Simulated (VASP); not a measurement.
The system is HgS.

```
CELL_PARAMETERS angstrom
0.00000 2.92585 2.92585
2.92585 0.00000 2.92585
2.92585 2.92585 0.00000
ATOMIC_POSITIONS crystal
Hg 0.00000 0.00000 0.00000
S 0.75000 0.75000 0.75000
```

Measurements of this composition are mostly on another form, of space group No. 152.

Base run:

```yaml
Program: VASP 6.6.1
Functional: SCAN
Potentials_or_basis: VASP PAW PBE potentials, release 64 (Hg, S)
Cutoff: 520 eV
k_mesh: 8 × 8 × 8
Occupations: fermi-dirac, width 0.05 eV
Spin: no spin polarisation
```

Its results: pressure 1.7 GPa.

Q: The run is repeated on the same cell with these changes: functional from SCAN to rSCAN; further incar settings from ALGO = Normal; EDIFF = 1e-07 to ALGO = Normal; EDIFF = 1e-07; NBANDS = 16. What comes out?

A: Pressure 2.8 GPa.

Caveats: the PAW data sets were made with another functional, which shifts forces and pressure a little.

Wall time of the runs with 2 atoms in the input: rSCAN band structure, 2.6 min; SCAN band structure, 3.2 min. They ran on one MPI rank of AMD EPYC 9R45 (Zen 5). Launch command: `mpirun -np 1 vasp_std > vasp.out`. This isn't a like-for-like benchmark. The hosts were shared with other jobs.
